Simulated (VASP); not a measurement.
# TiH2 (I4/mmm) in VASP: notebook, part 3 of 3

VASP 6.6.1.

## Step 5: Relaxation of cell and atoms, PBE+D3(BJ)

INCAR reads:

```
SYSTEM = TiH2
PREC     = Accurate       ! precision mode
ENCUT    = 600            ! plane-wave cutoff, eV
EDIFF    = 1E-7           ! SCF threshold, eV
ISMEAR   = 0              ! smearing method
SIGMA    = 0.1            ! smearing width, eV
LREAL    = .False.        ! projectors in reciprocal space
LASPH    = .True.         ! aspherical terms in the spheres
NELM     = 80             ! most SCF steps
ALGO     = Normal         ! electronic algorithm
ISIF     = 3              ! what is computed and relaxed
LWAVE    = .False.        ! write WAVECAR
LCHARG   = .False.        ! write CHGCAR
GGA      = PE             ! functional
IVDW     = 12             ! dispersion correction
IBRION   = 2              ! ionic algorithm
NSW      = 90             ! ionic steps
EDIFFG   = -0.005         ! ionic threshold
```

KPOINTS reads:

```
Automatic mesh
0
Gamma
  18 18 18
  0 0 0
```

POSCAR reads:

```
TiH2
1.0
   -1.6009650800      1.6009650800      2.0839143200
    1.6009650800     -1.6009650800      2.0839143200
    1.6009650800      1.6009650800     -2.0839143200
Ti H
1 2
Direct
    0.0000000000      0.0000000000      0.0000000000
    0.2500000000      0.7500000000      0.5000000000
    0.7500000000      0.2500000000      0.5000000000
```

Potentials or basis: VASP PAW PBE potentials, release 64 (Ti_sv, H).

Launch:

```
cat potpaw_PBE.64/Ti_sv/POTCAR potpaw_PBE.64/H/POTCAR > POTCAR
mpirun -np 1 vasp_std > vasp.out
```

OUTCAR:

```text
SYSTEM = TiH2
   PREC = Accurate
   ENCUT = 600
   EDIFF = 1E-7
   ISMEAR = 0
   LREAL = .False.
   LASPH = .True.
   NELM = 80
   ISIF = 3
   GGA = PE
   IVDW = 12
   IBRION = 2
   NSW = 90
   EDIFFG = -0.005
 IVDW          = 12

 ion  position               nearest neighbor table
   1  0.000  0.000  0.000-
   2  0.250  0.750  0.500-
   3  0.750  0.250  0.500-

  LATTYP: Found a body centered tetragonal cell.
 ALAT       =     3.2019301600
 C/A-ratio  =     1.3016613204

  Lattice vectors:

 A1 = (  -1.6009650800,   1.6009650800,   2.0839143200)
 A2 = (   1.6009650800,  -1.6009650800,   2.0839143200)
 A3 = (   1.6009650800,   1.6009650800,  -2.0839143200)

Analysis of symmetry for initial positions (statically):
=====================================================================
 Subroutine PRICEL returns:
 Original cell was already a primitive cell.

 Routine SETGRP: Setting up the symmetry group for a
 body centered tetragonal supercell.

 Subroutine GETGRP returns: Found 16 space group operations
 (whereof 16 operations were pure point group operations)
 out of a pool of 16 trial point group operations.

The static configuration has the point symmetry D_4h.

Analysis of symmetry for dynamics (positions and initial velocities):
=====================================================================
 Subroutine PRICEL returns:
 Original cell was already a primitive cell.

 Routine SETGRP: Setting up the symmetry group for a
 body centered tetragonal supercell.

 Subroutine GETGRP returns: Found 16 space group operations
 (whereof 16 operations were pure point group operations)
 out of a pool of 16 trial point group operations.

The dynamic configuration has the point symmetry D_4h.

 Subroutine INISYM returns: Found 16 space group operations
 (whereof 16 operations are pure point group operations),
 and found     1 'primitive' translations

----------------------------------------------------------------------------------------

                                     Primitive cell

  volume of cell :      21.3650

  direct lattice vectors                    reciprocal lattice vectors
    -1.600965080  1.600965080  2.083914320     0.000000000  0.312311621  0.239933089
     1.600965080 -1.600965080  2.083914320     0.312311621  0.000000000  0.239933089
     1.600965080  1.600965080 -2.083914320     0.312311621  0.312311621  0.000000000

  length of vectors
     3.077154086  3.077154086  3.077154086     0.393835544  0.393835544  0.441675331

  position of ions in fractional coordinates (direct lattice)
     0.000000000  0.000000000  0.000000000
     0.250000000  0.750000000  0.500000000
     0.750000000  0.250000000  0.500000000

  ion indices of the primitive-cell ions
   primitive index   ion index
                 1           1
                 2           2
                 3           3

----------------------------------------------------------------------------------------

 KPOINTS: Automatic mesh

Automatic generation of k-mesh.
 Grid dimensions read from file:
 generate k-points for:   18   18   18

 Generating k-lattice:

  Cartesian coordinates                     Fractional coordinates (reciprocal lattice)
     0.000000000  0.017350646  0.013329616     0.055555556 -0.000000000  0.000000000
     0.017350646  0.000000000  0.013329616    -0.000000000  0.055555556  0.000000000
     0.017350646  0.017350646  0.000000000     0.000000000  0.000000000  0.055555556

  Length of vectors
     0.021879752  0.021879752  0.024537518

  Shift w.r.t. Gamma in fractional coordinates (k-lattice)
     0.000000000  0.000000000  0.000000000

 Subroutine IBZKPT returns following result:
 ===========================================

 Found    480 irreducible k-points:

 Following reciprocal coordinates:
            Coordinates               Weight
  0.000000  0.000000  0.000000      1.000000
  0.055556  0.000000  0.000000      8.000000
  0.111111  0.000000  0.000000      8.000000
  0.166667  0.000000 -0.000000      8.000000
  0.222222  0.000000 -0.000000      8.000000
  0.277778  0.000000  0.000000      8.000000
[... 16 lines left out ...]
 -0.277778  0.055556  0.000000     16.000000
 -0.222222  0.055556  0.000000     16.000000
 [... further k-points ...]
   k-points           NKPTS =    480   k-points in BZ     NKDIM =    480   number of bands    NBANDS=     11
   number of dos      NEDOS =    301   number of ions     NIONS =      3
   total plane-waves  NPLWV =  21952
   dimension x,y,z NGX =    28 NGY =   28 NGZ =   28
   dimension x,y,z NGXF=    56 NGYF=   56 NGZF=   56
   ions per type =               1   2
   NGX,Y,Z   is equivalent  to a cutoff of  15.13, 15.13, 15.13 a.u.
   NGXF,Y,Z  is equivalent  to a cutoff of  30.25, 30.25, 30.25 a.u.
 SYSTEM =  TiH2
   PREC   = accura    normal or accurate (medium, high low for compatibility)
   ISTART =      0    job   : 0-new  1-cont  2-samecut
   ICHARG =      2    charge: 1-file 2-atom 10-const
   ISPIN  =      1    spin polarized calculation?
   LNONCOLLINEAR =      F non collinear calculations
   LSORBIT =      F    spin-orbit coupling
   LASPH  =      T    aspherical Exc in radial PAW
   ENCUT  =  600.0 eV  44.10 Ry    6.64 a.u.   6.15  6.15  6.15*2*pi/ulx,y,z
   NELM   =     80;   NELMIN=  2; NELMDL= -5     # of ELM steps
   EDIFF  = 0.1E-06   stopping-criterion for ELM
   LREAL  =      F    real-space projection
   EDIFFG = -.5E-02   stopping-criterion for IOM
   NSW    =     90    number of steps for IOM
   IBRION =      2    ionic relax: 0-MD 1-quasi-New 2-CG
   NFREE  =      1    steps in history (QN), initial steepest desc. (CG)
   ISIF   =      3    stress and relaxation
   ISYM   =      2    0-nonsym 1-usesym 2-fastsym
   POTIM  = 0.5000    time-step for ionic-motion
   TEBEG  =    0.0;   TEEND  =   0.0 temperature during run
   PSTRESS=    0.0 pullay stress
   NELECT =      14.0000    total number of electrons
   NUPDOWN=      -1.0000    fix difference up-down
   EMIN   =  10.00;   EMAX   =-10.00  energy-range for DOS
   EFERMI =   0.00;   METHOD = LEGACY
   ISMEAR =     0;   SIGMA  =   0.10  broadening in eV -4-tet -1-fermi 0-gaus
   EFERMI_NEDOS =   21; number of points for ismear=-14 and -15
   IALGO  =     38    algorithm
   IMIX   =      4    mixing-type and parameters
     AMIX     =   0.40;   BMIX     =  1.00
     AMIX_MAG =   1.60;   BMIX_MAG =  1.00
  volume/ion in A,a.u.               =       7.12        48.06
  Fermi-wavevector in a.u.,A,eV,Ry     =   1.421946  2.687088 27.510019  2.021929
  Thomas-Fermi vector in A             =   2.542702
   LORBIT       =      0    0 simple, 1 ext, 2 COOP (PROOUT), +10 PAW based schemes
   GGA     = PE    functional components
   LHFCALC =     F    Hartree Fock is set to
   AEXX    =    0.0000 exact exchange contribution
   IVDW    =    12    specifies the selected vdW correction
   LEPSILON=     F    determine dielectric tensor
   LRPA    =     F    only Hartree local field effects (RPA)
 conjugate gradient relaxation of ions
 non-spin polarized calculation
 Gauss-broadening in eV      SIGMA  =   0.10
  energy-cutoff  :      600.00
  volume of cell :       21.37
 maximum number of plane-waves:       740
 NGX is ok and might be reduce to    28
   NGX = 13   NGY = 13   NGZ = 13

--------------------------------------- Ionic step        1  -------------------------------------------

 number of electron      13.9999999 magnetization

 Free energy of the ion-electron system (eV)
  ---------------------------------------------------
  ext. energy  EPLUGINS =         0.00000000
  ---------------------------------------------------
  free energy    TOTEN  =       -16.08297418 eV

  energy without entropy =      -16.07783442  energy(sigma->0) =      -16.08040430

------------------------ aborting loop because EDIFF is reached ----------------------------------------

 Edisp (eV)   -0.83989

 E8    (eV) :    -0.3389
[... 155 lines left out ...]
--------------------------------------- Ionic step        5  -------------------------------------------

 number of electron      14.0000002 magnetization

 Free energy of the ion-electron system (eV)
  ---------------------------------------------------
  ext. energy  EPLUGINS =         0.00000000
  ---------------------------------------------------
  free energy    TOTEN  =       -16.06355370 eV

  energy without entropy =      -16.05858232  energy(sigma->0) =      -16.06106801

 E-fermi :   8.2739     XC(G=0): -11.7885

 val. band max:        8.2722215401   @ k =  -0.1111  -0.3889   0.1111
 cond. band min:       8.2741170240   @ k =   0.1111   0.0000   0.0000
 fundamental gap:      0.0018954840
 Fermi energy:         8.2739042969

 k-point     1 :       0.0000    0.0000    0.0000
  band No.  band energies     occupation
      1     -48.9104      2.00000
      2     -24.9646      2.00000
      3     -24.9646      2.00000
      4     -24.9395      2.00000
      5      -2.5283      2.00000
      6       7.8763      2.00000
      7       7.8763      2.00000
      8       8.3037      0.67331
      9       8.9028      0.00000
     10       9.5201      0.00000
     11      10.1234      0.00000
[... 309 lines left out ...]
 k-point    24 :      -0.2222    0.0556    0.0000
  band No.  band energies     occupation
      1     -48.8840      2.00000
      2     -25.1304      2.00000
      3     -24.9948      2.00000
      4     -24.9673      2.00000
      5      -1.4750      2.00000
      6       4.9405      2.00000
      7       8.1462      1.92910
      8       8.5352      0.00022
      9       9.3907      0.00000
     10      10.0217      0.00000
     11      12.5542      0.00000

 [... further k-points ...]

------------------------ aborting loop because EDIFF is reached ----------------------------------------

 Edisp (eV)   -0.87199

 E8    (eV) :    -0.3521
[... 26 lines left out ...]
  FREE ENERGIE OF THE ION-ELECTRON SYSTEM (eV)
  ---------------------------------------------------
  free  energy   TOTEN  =       -16.9355485079 eV

  energy  without entropy=      -16.9305771284  energy(sigma->0) =      -16.93306282

 reached required accuracy - stopping structural energy minimisation
```

It took 9.7 min on 1 thread of Intel Xeon Platinum 8259CL at 2.50GHz (Skylake/Cascade Lake), shared host; peak memory 0.31 GiB.

Results:

```
Free energy                            : -16.9355 eV
Relaxed volume                         : 6.87 Å³/atom
Relaxed cell                           : a = 3.041 Å, b = 3.041 Å, c = 3.041 Å, α = 117.32°, β = 117.32°, γ = 94.70°
Space group after relaxing (to 0.05 Å) : I4/mmm (No. 139)
Energy gained by relaxing              : 4.2 meV/atom
Ionic steps                            : 5
Pressure after relaxing                : 0.0 GPa
Band gap on the k mesh                 : none (metal or under the smearing width)
Dispersion energy per atom             : -0.291 eV
```

Step by step:
```
step  energy change (eV)  largest force (eV/Å)  pressure (GPa)  volume (Å³)
   1              0.0000                0.0000           -5.19        21.37
   2             -0.0126                0.0000           -0.39        20.66
   3             -0.0127                0.0000           -0.04        20.61
   4             -0.0127                0.0000            0.09        20.59
   5             -0.0127                0.0000            0.01        20.61
```

Final structure:
```
Ti H
1.0
    -1.58134    1.58134    2.06006
     1.58134   -1.58134    2.06006
     1.58134    1.58134   -2.06006
Ti H
1 2
Direct
  0.00000 0.00000 0.00000
  0.25000 0.75000 0.50000
  0.75000 0.25000 0.50000
```

Levels at points of the mesh, in eV from the Fermi level:
```csv
k point,band 3,band 4,band 5,band 6,band 7,band 8,band 9,band 10,band 11
"(0.00, 0.00, 0.00)",-33.24,-33.21,-10.80,-0.40,-0.40,0.03,0.63,1.25,1.85
"(0.50, 0.00, 0.00)",-33.32,-33.26,-7.52,-5.22,-0.50,0.18,2.28,2.58,5.13
"(0.50, 0.50, 0.00)",-33.38,-33.34,-5.88,-5.64,-3.20,2.32,2.50,2.77,7.16
"(0.50, 0.50, 0.50)",-33.43,-33.43,-6.66,-4.47,-3.10,2.52,2.59,2.59,7.21
```

Caveat: pairwise dispersion overbinds metals, which lowers pressure and volume.

## Step 6: Overview

```csv
level,potentials or basis,gap on the mesh (eV),pressure (GPa),relaxed volume (Å³/atom)
PBEsol,"VASP PAW PBE potentials, release 64 (Ti_sv, H)",none,0.0,6.96
LDA,"VASP PAW LDA potentials, release 64 (Ti_sv, H)",none,0.0,6.81
PBE,"VASP PAW PBE potentials, release 64 (Ti_sv, H)",none,0.0,7.19
PBE+D3(BJ),"VASP PAW PBE potentials, release 64 (Ti_sv, H)",none,0.0,6.87
```

Alike in all rows: task relaxation of cell and atoms; no spin polarisation; cell relaxed; k mesh 18 × 18 × 18; cutoff (eV) 600; smearing gaussian 0.1 eV.

Caveats: the PAW data sets were made with another functional, which shifts forces and pressure a little (some runs); pairwise dispersion overbinds metals, which lowers pressure and volume (some runs).

Absolute energies hang on the potentials; compare differences alone.
